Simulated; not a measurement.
# FeCo: a single-point run

Wanted: a converged single-point run for FeCo, and a check of what comes out. The structure is shown as the input types it.

Program: an electronic-structure code. Level of theory: DFT, LDA, all-electron LAPW, scalar-relativistic; levels and slopes on a fine mesh, independent-particle optical spectra. These are calculated values, not measurements.

## 1. Starting point

Symmetry: Pm-3m, No. 221, cubic system. The conventional cell has a = 2.765 Å, b = 2.765 Å, c = 2.765 Å, α = 90.00°, β = 90.00°, γ = 90.00°. Fe (site symmetry m-3m) is surrounded by 8 Co at 2.39 Å. Co (site symmetry m-3m) has 8 Fe at 2.39 Å as nearest neighbours.

Coordinates:

```cif
data_structure
_symmetry_space_group_name_H-M 'Pm-3m'
_symmetry_Int_Tables_number 221
_cell_length_a 2.7646
_cell_length_b 2.7646
_cell_length_c 2.7646
_cell_angle_alpha 90.000
_cell_angle_beta 90.000
_cell_angle_gamma 90.000
_cell_volume 21.13
loop_
_atom_site_label
_atom_site_type_symbol
_atom_site_symmetry_multiplicity
_atom_site_Wyckoff_symbol
_atom_site_fract_x
_atom_site_fract_y
_atom_site_fract_z
_atom_site_occupancy
Fe1 Fe 1 b 0.50000 0.50000 0.50000 1
Co1 Co 1 a 0.00000 0.00000 0.00000 1
```

## 2. Running it

The input, input.yaml:

```yaml
crystal:
  lattice:
    - [2.76455779978, 0.0, 0.0]
    - [0.0, 2.76455779978, 0.0]
    - [0.0, 0.0, 2.76455779978]
  atoms:
    - { symbol: Fe, position: [0.5, 0.5, 0.5], spin: 2.6 }
    - { symbol: Co, position: [0.0, 0.0, 0.0], spin: 1.7 }
magnetization:
  spin_polarized: true
kpoints:
  mp_grid: { grid: [12, 12, 12] }
scf:
  Occupations: { method: fermi_dirac, width: 0.1 }
  max_iter: 50
hamiltonian:
  xc: lda
  pseudopotentials: { kind: all_electron, lapw: { basis_error: 0.001 } }
output:
  forces: true
  stress: true
  eigenvalues: true
  eigenstates:
    nscf_kmesh: { grid: [20, 20, 20] }
    de_dk: true
    e_range: [-14, 14]
  optics:
    e_range: [0, 30]
    de: 0.2
    sigma: 0.15
    bands: { spectra_wanted_up_to: 30 }
    nscf_kmesh: { grid: [20, 20, 20] }
    drude_damping: 0.1
checkpoint:
  write: ck
  write_wavefunctions: false
```

The run is started by

```console
$ dft run input.yaml --threads 2 --pin off --max-ram 6144MiB --backend cpu --events-out ev --progress --plain --runs-dir out
```

The program printed:

```text
Error: YAML parse error: error: line 14 column 3: unknown field `Occupations`, expected one of max_iter, algorithm, n_extra_bands, self_checks, convergence, lower_state_search, omitted_lower_state_checks, lower_solution_reach, mixing, occupations, eigensolver, initial_density, exx
  --> <input>:14:3
   |
12 |   mp_grid: { grid: [12, 12, 12] }
13 | scf:
14 |   Occupations: { method: fermi_dirac, width: 0.1 }
   |   ^ unknown field `Occupations`, expected one of max_iter, algorithm, n_extra_bands, self_checks, convergence, lower_state_search, omitted_lower_state_checks, lower_solution_reach, mixing, occupations, eigensolver, initial_density, exx
15 |   max_iter: 50
16 | hamiltonian:
   |
```

Wall time 0.03 s (2 threads of Intel Xeon Platinum 8488C (Sapphire Rapids), shared host); peak memory 0.028 GiB.

## 3. Diagnosis

The run ended at the input check. Its message: «line 14 column 3: unknown field `Occupations`, expected one of max_iter, algorithm, n_extra_bands, self_checks, convergence, ...»

A key is misspelt, and the program accepts no key that it doesn't know.

The cure: correct the name of the key.

## 4. Results

| quantity | value |
| --- | --- |
| ending | refused |
| cause | a misspelt key |

What this shows: No usable result came of this input.
